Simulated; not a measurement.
# Barrier of one jump, N in SiC

Theory: DFT PBE, scalar-relativistic, plane waves, PAW. Run with 420 eV cutoff, 2×2×2 k-mesh, Gaussian smearing of 0.02 eV, collinear spin.

Host crystal, relaxed:

```xyz
8
Lattice="3.0941 0.0000 0.0000 -1.5471 2.6796 0.0000 0.0000 0.0000 10.1293" Properties=species:S:1:pos:R:3 pbc="T T T"
Si    1.5471    0.8932    9.4997
Si    0.0000    1.7864    4.4351
Si    0.0000    0.0000    6.9680
Si    0.0000    0.0000    1.9033
C     1.5471    0.8932    7.5951
C     0.0000    1.7864    2.5304
C     0.0000    0.0000    5.0692
C     0.0000    0.0000    0.0045
```

In a supercell of 32 host sites, interstitial N hops to an equivalent place, moving 0.96 Å between the relaxed ends. Climbing-image nudged elastic band at fixed cell with images 0 (start) to 4 (end), the path measured over all atoms, converged to 0.05 eV/Å; the order of the saddle wasn't checked, and the small cell leaves errors of about a tenth of an eV.

Supercell rows in host cell vectors: 0 -2 0; -2 0 0; 0 0 -1. N was set at (0.312, 0.625, 0.841) of the host cell.

At the relaxed start N has 1 C at 1.36 Å, 1 Si at 1.66 Å, 1 Si at 1.75 Å.

With moments and this functional the run may sit in a state above the lowest one.

How high is the barrier, and where does the atom pass?

0.33 eV at image 2, where N has 1 C at 1.37 Å, 1 Si at 1.65 Å.

Cost: 1 run of about 19 core-minutes, on Oxide Virtual Turin-like Processor (Zen 5) (shared hosts).